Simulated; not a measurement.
Clean, relaxed (111) surface of Ta, space group Im-3m (No. 229) (top face towards +c; atoms held fixed, by place in the list: 1, 2, 3, 4):

```
Ta
1.0
     4.64562    0.00000    0.00000
    -2.32281    4.02322    0.00000
     0.00000    0.00000   23.63798
Ta
8
Direct
  0.66667 0.33333 0.35959
  0.33333 0.66667 0.39971
  0.00000 0.00000 0.43982
  0.66667 0.33333 0.47994
  0.33333 0.66667 0.51656
  0.00000 0.00000 0.56384
  0.66667 0.33333 0.59900
  0.33333 0.66667 0.62792
```

The calculation used an electronic-structure code, DFT PBE+D3(BJ), scalar-relativistic, plane waves, PAW. Cutoff 420 eV; k points 6×6×1 on the computed 8-atom cell (Γ-centred); Gaussian smearing, width 0.10 eV; no spin polarisation. A dipole correction removes the field between periodic images along c.

SiF4 is adsorbed on the top face, one adsorbate per 18.7 Å², and relaxed from 3 starting sites (fractions of a and b). The adsorption energy is E(slab + adsorbate) − E(slab) − E(free adsorbate, spin-polarised where open-shell). Heights count from the highest slab atom after relaxation. Δφ is the top face's. Δp counts per cell along +c. Bonded neighbours lie within 1.25 times the sum of covalent radii (1.35 for H) and, on that scale, within 12 % of the closest. With the adsorbate the cell is lengthened along c to keep the vacuum.

```csv
start,ends at,E_ads (eV),height (Å),shortest contact,Δφ (eV),Δp (e·Å),whole?
"top (Ta) at (0.33, 0.67)","(0.33, 0.67), 1 bonded neighbour (Ta)",-0.23,2.65,F–Ta 2.65 Å,-0.98,+0.102,yes
"bridge (Ta-Ta) at (0.00, 0.50)","(0.26, 0.58), 1 bonded neighbour (Ta)",-0.43,2.55,F–Ta 2.58 Å,-0.60,+0.063,yes
"top (Ta) at (0.67, 0.33)","(0.67, 0.33), 0 bonded neighbours",-0.15,2.95,F–Ta 3.63 Å,-0.25,+0.025,yes
```

Among the sites tried, the lowest end comes from the bridge (Ta-Ta) at (0.00, 0.50) start; other sites may lie lower.

Each end is the local minimum or symmetric point that its start leads to. The slab is only 6.6 Å thick, so the energies aren't converged with thickness.

Wall time of the runs, where recorded: PBE+D3(BJ) cell relaxation, 3.4 s on 4 threads; PBE+D3(BJ) relaxation (5 runs, 5 to 13 atoms), 21 s to 8.8 min each on 1 to 4 threads. They ran on Arm Neoverse V2 or Intel Xeon 6975P-C (Granite Rapids), where recorded. Launch command of the longest: `dft run input.yaml --threads 4 --pin off --max-ram 10240MiB --backend cpu --events-out ev --progress --plain --runs-dir out`. The times give a sense of scale, and aren't a controlled comparison. Some hosts were shared, so the times are rough. The program was a development build.
